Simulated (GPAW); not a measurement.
# MoP (P-6m2) in GPAW: further runs

Aim: see how the results for MoP move with the level of theory and the settings. Levels: LDA, vdW-DF-cx, PBE+U, PBEsol. Tasks: gruneisen, Fermi surface, band structure.

Program: GPAW 26.7.0. These are calculated values, not measurements. Logs are shortened: lines on timing, memory, paths and dates and some standing lists are left out, and cuts for length are marked. The log counts tension as positive stress, the text compression.

**1. Starting point**

Symmetry: P-6m2, No. 187, hexagonal system. The conventional cell has a = 3.223 Å, b = 3.223 Å, c = 3.191 Å, α = 90.00°, β = 90.00°, γ = 120.00°. Around Mo (site symmetry -6m2) lie 6 P at 2.45 Å. Around P (site symmetry -6m2) lie 6 Mo at 2.45 Å.

**2. Gruneisen, LDA**

The input, run.py:

```python
import json
import numpy as np
from ase import Atoms
from ase.constraints import FixSymmetry
from ase.filters import FrechetCellFilter
from ase.io import write
from ase.optimize import BFGS
from phonopy import Phonopy
from phonopy.structure.atoms import PhonopyAtoms
from gpaw import GPAW, PW, setup_paths

setup_paths.insert(0, '.')

atoms = Atoms(['Mo', 'P'],
              cell=[[3.223, 0.0, 0.0],
                    [-1.6115, 2.7911998764, 0.0],
                    [0.0, 0.0, 3.191]],
              scaled_positions=[[0.0, 0.0, 0.0],
                                [0.3333333333, 0.6666666667, 0.5]],
              pbc=True)

calc = GPAW(mode=PW(510),
            xc='LDA',
            kpts={'size': (10, 10, 8), 'gamma': True},
            occupations={'name': 'methfessel-paxton', 'width': 0.1},
            nbands=20,
            convergence={'density': 1e-06, 'eigenstates': 1e-09},
            random=True,
            maxiter=50,
            txt='gpaw.txt')
atoms.calc = calc
atoms.set_constraint(FixSymmetry(atoms))
BFGS(FrechetCellFilter(atoms), trajectory='relax.traj', logfile='-').run(fmax=0.005, steps=40)
atoms.set_constraint()
energy = atoms.get_potential_energy()
forces = atoms.get_forces()
stress = atoms.get_stress()
calc.write('gs.gpw')
write('result.traj', atoms)
print('Cell:', atoms.cell.cellpar().round(4))
print(atoms.get_scaled_positions().round(5))

def force_constants(scale):
    unit = PhonopyAtoms(symbols=atoms.get_chemical_symbols(), cell=atoms.cell[:] * scale**(1 / 3),
                        scaled_positions=atoms.get_scaled_positions())
    ph = Phonopy(unit, supercell_matrix=np.diag([1, 1, 1]), primitive_matrix=np.eye(3), symprec=1e-4)
    ph.generate_displacements(distance=0.02)
    forces = []
    for i, sc in enumerate(ph.supercells_with_displacements):
        a = Atoms(sc.symbols, cell=sc.cell, scaled_positions=sc.scaled_positions, pbc=True)
        c = GPAW(mode=PW(510),
                 xc='LDA',
                 kpts={'size': (10, 10, 8), 'gamma': True},
                 occupations={'name': 'methfessel-paxton', 'width': 0.1},
                 nbands=20,
                 convergence={'density': 1e-06, 'eigenstates': 1e-09},
                 random=True,
                 maxiter=50,
                 txt=f'disp-{scale:.3f}-{i:02d}.txt')
        a.calc = c
        f = a.get_forces()
        forces.append(f - f.mean(axis=0))
        print(f'displacement {i}: drift', f.mean(axis=0).round(5), flush=True)
    ph.forces = forces
    ph.produce_force_constants()
    ph.symmetrize_force_constants()
    return ph

qpoints = [[0.0, 0.0, 0.0]]
results = {}
for scale in [0.99, 1.0, 1.01]:
    ph = force_constants(scale)
    ph.run_qpoints(qpoints)
    nu = ph.qpoints.frequencies * 33.35641  # THz to cm^-1
    results[f'{scale:.3f}'] = nu.tolist()
    for qp, f in zip(qpoints, nu):
        print(scale, np.round(qp, 4), f.round(2))

lo, mid, hi = (np.array(results[x]) for x in ('0.990', '1.000', '1.010'))
gamma = np.where(abs(mid) > 5, -(hi - lo) / (np.log(1.01 / 0.99) * np.where(abs(mid) > 5, mid, 1)), 0)
results['gamma'] = gamma.tolist()
print('Mode Grueneisen parameters:')
print(gamma.round(3))
json.dump(results, open('phonons.json', 'w'))
```

Potentials or basis: PAW data sets generated in the run's folder for this functional, pw.

On the command line:

```sh
> gpaw-setup -f LDA Mo P
> OMP_NUM_THREADS=1 python run.py
```

gpaw.txt:

```text
__  _  _
 | _ |_)|_||  |
 |__||  | ||/\| - 26.7.0

Input parameters:
  mode=PW(ecut=510.0),
  convergence={'density': 1e-06, 'eigenstates': 1e-09},
  kpts=MonkhorstPack(size=(10, 10, 8), gamma=True),
  maxiter=50,
  nbands=20,
  occupations=Occupations(name='methfessel-paxton', width=0.1),
  random=True,
  xc=XC(name='LDA')
Initializing wave functions with random numbers

         P

       Mo

Atoms  # Å, Bohr magnetons
|   | symbol |         x |        y |        z |    initial magnetic moments |
|---|--------|-----------|----------|----------|-----------------------------|
| 0 |     Mo |  0.000000 | 0.000000 | 0.000000 | ( 0.0000,  0.0000,  0.0000) |
| 1 |      P | -0.000000 | 1.860800 | 1.595500 | ( 0.0000,  0.0000,  0.0000) |

Unit cell  # Å
| periodic |         x |        y |        z |  lengths |     angles |
|----------|-----------|----------|----------|----------|------------|
|      yes |  3.223000 | 0.000000 | 0.000000 | 3.223000 |  90.000000 |
|      yes | -1.611500 | 2.791200 | 0.000000 | 3.223000 |  90.000000 |
|      yes |  0.000000 | 0.000000 | 3.191000 | 3.191000 | 120.000000 |

Number of symmetries: 12
Symmetry operations  # r_c * U_cc + t_c -> r_c
|    | kind |            matrix            |
|----|------|------------------------------|
|  0 |  σ   |  1, 1, 0,  0,-1, 0,  0, 0, 1 |
|  1 |  C2  |  1, 1, 0,  0,-1, 0,  0, 0,-1 |
|  2 |  E   |  1, 0, 0,  0, 1, 0,  0, 0, 1 |
|  3 |  σ   |  1, 0, 0,  0, 1, 0,  0, 0,-1 |
|  4 |  C3  |  0, 1, 0, -1,-1, 0,  0, 0, 1 |
|  5 |  S3  |  0, 1, 0, -1,-1, 0,  0, 0,-1 |
|  6 |  σ   |  0,-1, 0, -1, 0, 0,  0, 0, 1 |
|  7 |  C2  |  0,-1, 0, -1, 0, 0,  0, 0,-1 |
|  8 |  σ   | -1, 0, 0,  1, 1, 0,  0, 0, 1 |
|  9 |  C2  | -1, 0, 0,  1, 1, 0,  0, 0,-1 |
| 10 |  C3  | -1,-1, 0,  1, 0, 0,  0, 0, 1 |
| 11 |  S3  | -1,-1, 0,  1, 0, 0,  0, 0,-1 |
[... 194 lines left out ...]
No gap
No difference between direct/indirect transitions

Stress tensor  # eV/Ang^3
|        x |        y |        z |
|----------|----------|----------|
| 0.041574 | 0.000000 | 0.000000 |
| 0.000000 | 0.041574 | 0.000000 |
| 0.000000 | 0.000000 | 0.056622 |

Forces  # eV/Ang
|       x |       y |       z |
|---------|---------|---------|
| 0.00000 | 0.00000 | 0.00000 |  # Mo   0
| 0.00000 | 0.00000 | 0.00000 |  # P    1

Interpolating wave functions to new cell

         P

       Mo

Atoms  # Å, Bohr magnetons
|   | symbol |         x |        y |        z |    initial magnetic moments |
|---|--------|-----------|----------|----------|-----------------------------|
| 0 |     Mo |  0.000000 | 0.000000 | 0.000000 | ( 0.0000,  0.0000,  0.0000) |
| 1 |      P | -0.000000 | 1.852885 | 1.586265 | ( 0.0000,  0.0000,  0.0000) |

Unit cell  # Å
| periodic |         x |         y |        z |  lengths |     angles |
|----------|-----------|-----------|----------|----------|------------|
|      yes |  3.209292 | -0.000000 | 0.000000 | 3.209292 |  90.000000 |
|      yes | -1.604646 |  2.779328 | 0.000000 | 3.209292 |  90.000000 |
|      yes |  0.000000 |  0.000000 | 3.172530 | 3.172530 | 120.000000 |

Number of symmetries: 12
Symmetry operations  # r_c * U_cc + t_c -> r_c
|    | kind |            matrix            |
|----|------|------------------------------|
|  0 |  σ   |  1, 1, 0,  0,-1, 0,  0, 0, 1 |
|  1 |  C2  |  1, 1, 0,  0,-1, 0,  0, 0,-1 |
|  2 |  E   |  1, 0, 0,  0, 1, 0,  0, 0, 1 |
|  3 |  σ   |  1, 0, 0,  0, 1, 0,  0, 0,-1 |
|  4 |  C3  |  0, 1, 0, -1,-1, 0,  0, 0, 1 |
|  5 |  S3  |  0, 1, 0, -1,-1, 0,  0, 0,-1 |
|  6 |  σ   |  0,-1, 0, -1, 0, 0,  0, 0, 1 |
|  7 |  C2  |  0,-1, 0, -1, 0, 0,  0, 0,-1 |
|  8 |  σ   | -1, 0, 0,  1, 1, 0,  0, 0, 1 |
|  9 |  C2  | -1, 0, 0,  1, 1, 0,  0, 0,-1 |
| 10 |  C3  | -1,-1, 0,  1, 0, 0,  0, 0, 1 |
| 11 |  S3  | -1,-1, 0,  1, 0, 0,  0, 0,-1 |
[... 188 lines left out ...]
No gap
No difference between direct/indirect transitions

Stress tensor  # eV/Ang^3
|        x |        y |        z |
|----------|----------|----------|
| 0.023808 | 0.000000 | 0.000000 |
| 0.000000 | 0.023808 | 0.000000 |
| 0.000000 | 0.000000 | 0.030875 |

Forces  # eV/Ang
|        x |        y |       z |
|----------|----------|---------|
| -0.00000 | -0.00000 | 0.00000 |  # Mo   0
|  0.00000 |  0.00000 | 0.00000 |  # P    1

Interpolating wave functions to new cell

         P

       Mo

Atoms  # Å, Bohr magnetons
|   | symbol |         x |        y |        z |    initial magnetic moments |
|---|--------|-----------|----------|----------|-----------------------------|
| 0 |     Mo |  0.000000 | 0.000000 | 0.000000 | ( 0.0000,  0.0000,  0.0000) |
| 1 |      P | -0.000000 | 1.842964 | 1.575258 | ( 0.0000,  0.0000,  0.0000) |

Unit cell  # Å
| periodic |         x |         y |        z |  lengths |     angles |
|----------|-----------|-----------|----------|----------|------------|
|      yes |  3.192107 | -0.000000 | 0.000000 | 3.192107 |  90.000000 |
|      yes | -1.596053 |  2.764445 | 0.000000 | 3.192107 |  90.000000 |
|      yes |  0.000000 | -0.000000 | 3.150516 | 3.150516 | 120.000000 |

Number of symmetries: 12
Symmetry operations  # r_c * U_cc + t_c -> r_c
|    | kind |            matrix            |
|----|------|------------------------------|
|  0 |  σ   |  1, 1, 0,  0,-1, 0,  0, 0, 1 |
|  1 |  C2  |  1, 1, 0,  0,-1, 0,  0, 0,-1 |
|  2 |  E   |  1, 0, 0,  0, 1, 0,  0, 0, 1 |
|  3 |  σ   |  1, 0, 0,  0, 1, 0,  0, 0,-1 |
|  4 |  C3  |  0, 1, 0, -1,-1, 0,  0, 0, 1 |
|  5 |  S3  |  0, 1, 0, -1,-1, 0,  0, 0,-1 |
|  6 |  σ   |  0,-1, 0, -1, 0, 0,  0, 0, 1 |
|  7 |  C2  |  0,-1, 0, -1, 0, 0,  0, 0,-1 |
|  8 |  σ   | -1, 0, 0,  1, 1, 0,  0, 0, 1 |
|  9 |  C2  | -1, 0, 0,  1, 1, 0,  0, 0,-1 |
| 10 |  C3  | -1,-1, 0,  1, 0, 0,  0, 0, 1 |
| 11 |  S3  | -1,-1, 0,  1, 0, 0,  0, 0,-1 |
[... 188 lines left out ...]
No gap
No difference between direct/indirect transitions

Stress tensor  # eV/Ang^3
|        x |        y |         z |
|----------|----------|-----------|
| 0.000075 | 0.000000 |  0.000000 |
| 0.000000 | 0.000075 |  0.000000 |
| 0.000000 | 0.000000 | -0.002800 |

Forces  # eV/Ang
|        x |        y |       z |
|----------|----------|---------|
|  0.00000 | -0.00000 | 0.00000 |  # Mo   0
| -0.00000 |  0.00000 | 0.00000 |  # P    1

Interpolating wave functions to new cell

         P

       Mo

Atoms  # Å, Bohr magnetons
|   | symbol |         x |        y |        z |    initial magnetic moments |
|---|--------|-----------|----------|----------|-----------------------------|
| 0 |     Mo |  0.000000 | 0.000000 | 0.000000 | ( 0.0000,  0.0000,  0.0000) |
| 1 |      P | -0.000000 | 1.843147 | 1.575897 | ( 0.0000,  0.0000,  0.0000) |

Unit cell  # Å
| periodic |         x |         y |         z |  lengths |     angles |
|----------|-----------|-----------|-----------|----------|------------|
|      yes |  3.192424 | -0.000000 | -0.000000 | 3.192424 |  90.000000 |
|      yes | -1.596212 |  2.764720 | -0.000000 | 3.192424 |  90.000000 |
|      yes |  0.000000 | -0.000000 |  3.151794 | 3.151794 | 120.000000 |
[... 203 lines left out ...]
No gap
No difference between direct/indirect transitions

Stress tensor  # eV/Ang^3
|        x |        y |         z |
|----------|----------|-----------|
| 0.000820 | 0.000000 |  0.000000 |
| 0.000000 | 0.000820 |  0.000000 |
| 0.000000 | 0.000000 | -0.001211 |

Forces  # eV/Ang
|       x |        y |       z |
|---------|----------|---------|
| 0.00000 | -0.00000 | 0.00000 |  # Mo   0
| 0.00000 |  0.00000 | 0.00000 |  # P    1

Interpolating wave functions to new cell

         P

       Mo

Atoms  # Å, Bohr magnetons
|   | symbol |         x |        y |        z |    initial magnetic moments |
|---|--------|-----------|----------|----------|-----------------------------|
| 0 |     Mo |  0.000000 | 0.000000 | 0.000000 | ( 0.0000,  0.0000,  0.0000) |
| 1 |      P | -0.000000 | 1.842979 | 1.576358 | ( 0.0000,  0.0000,  0.0000) |

Unit cell  # Å
| periodic |         x |         y |         z |  lengths |     angles |
|----------|-----------|-----------|-----------|----------|------------|
|      yes |  3.192133 | -0.000000 | -0.000000 | 3.192133 |  90.000000 |
|      yes | -1.596067 |  2.764469 | -0.000000 | 3.192133 |  90.000000 |
|      yes |  0.000000 | -0.000000 |  3.152715 | 3.152715 | 120.000000 |
[... 203 lines left out ...]
No gap
No difference between direct/indirect transitions

Stress tensor  # eV/Ang^3
|        x |        y |         z |
|----------|----------|-----------|
| 0.000831 | 0.000000 |  0.000000 |
| 0.000000 | 0.000831 |  0.000000 |
| 0.000000 | 0.000000 | -0.000409 |

Forces  # eV/Ang
|       x |       y |       z |
|---------|---------|---------|
| 0.00000 | 0.00000 | 0.00000 |  # Mo   0
| 0.00000 | 0.00000 | 0.00000 |  # P    1

Interpolating wave functions to new cell

         P

       Mo

Atoms  # Å, Bohr magnetons
|   | symbol |         x |        y |        z |    initial magnetic moments |
|---|--------|-----------|----------|----------|-----------------------------|
| 0 |     Mo |  0.000000 | 0.000000 | 0.000000 | ( 0.0000,  0.0000,  0.0000) |
| 1 |      P | -0.000000 | 1.842507 | 1.576901 | ( 0.0000,  0.0000,  0.0000) |

Unit cell  # Å
| periodic |         x |         y |         z |  lengths |     angles |
|----------|-----------|-----------|-----------|----------|------------|
|      yes |  3.191315 | -0.000000 | -0.000000 | 3.191315 |  90.000000 |
|      yes | -1.595658 |  2.763760 | -0.000000 | 3.191315 |  90.000000 |
|      yes |  0.000000 | -0.000000 |  3.153802 | 3.153802 | 120.000000 |
[... 203 lines left out ...]
No gap
No difference between direct/indirect transitions

Stress tensor  # eV/Ang^3
|        x |        y |        z |
|----------|----------|----------|
| 0.000363 | 0.000000 | 0.000000 |
| 0.000000 | 0.000363 | 0.000000 |
| 0.000000 | 0.000000 | 0.000226 |

Forces  # eV/Ang
|        x |       y |       z |
|----------|---------|---------|
| -0.00000 | 0.00000 | 0.00000 |  # Mo   0
| -0.00000 | 0.00000 | 0.00000 |  # P    1

Interpolating wave functions to new cell

         P

       Mo

Atoms  # Å, Bohr magnetons
|   | symbol |         x |        y |        z |    initial magnetic moments |
|---|--------|-----------|----------|----------|-----------------------------|
| 0 |     Mo |  0.000000 | 0.000000 | 0.000000 | ( 0.0000,  0.0000,  0.0000) |
| 1 |      P | -0.000000 | 1.842327 | 1.576942 | ( 0.0000,  0.0000,  0.0000) |

Unit cell  # Å
| periodic |         x |         y |         z |  lengths |     angles |
|----------|-----------|-----------|-----------|----------|------------|
|      yes |  3.191004 | -0.000000 | -0.000000 | 3.191004 |  90.000000 |
|      yes | -1.595502 |  2.763491 | -0.000000 | 3.191004 |  90.000000 |
|      yes |  0.000000 | -0.000000 |  3.153884 | 3.153884 | 120.000000 |
[... 202 lines left out ...]
No gap
No difference between direct/indirect transitions

Stress tensor  # eV/Ang^3
|        x |        y |        z |
|----------|----------|----------|
| 0.000074 | 0.000000 | 0.000000 |
| 0.000000 | 0.000074 | 0.000000 |
| 0.000000 | 0.000000 | 0.000111 |

Forces  # eV/Ang
|       x |        y |       z |
|---------|----------|---------|
| 0.00000 |  0.00000 | 0.00000 |  # Mo   0
| 0.00000 | -0.00000 | 0.00000 |  # P    1

# Writing to gs.gpw (mode='')
```

It took 21 min on 1 thread of Arm Neoverse V1, shared host; peak memory 0.88 GiB.

Results:

```yaml
Free_energy: -20.0999 eV
Relaxed_volume: 13.91 Å³/atom
Relaxed_cell: a = 3.191 Å, b = 3.191 Å, c = 3.154 Å, α = 90.00°, β = 90.00°, γ = 120.00°
Space_group_after_relaxing_to_0.05_Å: P-6m2 (No. 187)
Pressure_after_relaxing: 0.0 GPa
Band_gap_on_the_k_mesh: none (metal or under the smearing width)
Highest_phonon_frequency_at_Γ: 422 cm⁻¹
```

Final structure:
```
Mo P
1.0
     3.19100    0.00000    0.00000
    -1.59550    2.76349    0.00000
     0.00000    0.00000    3.15388
Mo P
1 1
Direct
  0.00000 0.00000 0.00000
  0.33333 0.66667 0.50000
```

Phonon frequencies in cm⁻¹ (negative: imaginary):
```
              q point        frequencies
(0.000, 0.000, 0.000)  0 0 0 414 422 422
```

Mode Grüneisen parameters of phonons at Γ, in order of frequency: 2.04, 1.46, 1.46

Caveat: the cutoff is short for stress and forces, so pressures can be off by a GPa or more; the density grid can change from cell to cell, which puts small steps into energies and stress.

[end of part 1 of 3]
